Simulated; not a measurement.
**Structure optimisation: terbium, hcp**

Method: DFT, r2SCAN, plane waves (500 eV) with PAW, scalar-relativistic. (PAW data from PBE, frozen cores regenerated.)

k-point mesh 10×10×6, Fermi-Dirac smearing 0.05 eV, starting moments 6.00, -6.00 μB. Cell and atoms relax.

Starting structure:

```
Tb
1.0
     3.60100    0.00000    0.00000
    -1.80050    3.11856    0.00000
     0.00000    0.00000    5.69360
Tb
2
Direct
  0.33333 0.66667 0.25000
  0.66667 0.33333 0.75000
```

Problem. The pressure at the start is -0.1 GPa. By how much does the volume change?

Solution. From 31.97 to 31.84 Å³ per atom, -0.4 %. The final cell has a = 3.586 Å, c = 5.718 Å (c/a = 1.595).

Problem. How much energy does the relaxation gain?

Solution. 0.3 meV per atom.

Problem. Which magnetic state does it end in?

Solution. antiferromagnetic, largest moment 6.17 μB in the atomic sphere; moments 6.17, -6.17 μB.

Open f shells have many self-consistent states, so the state found may not be the lowest.

Run time: the r2SCAN relaxation behind this (2 atoms in its input) took 5 min of wall time on 4 threads (processor not recorded). The program was a development build.
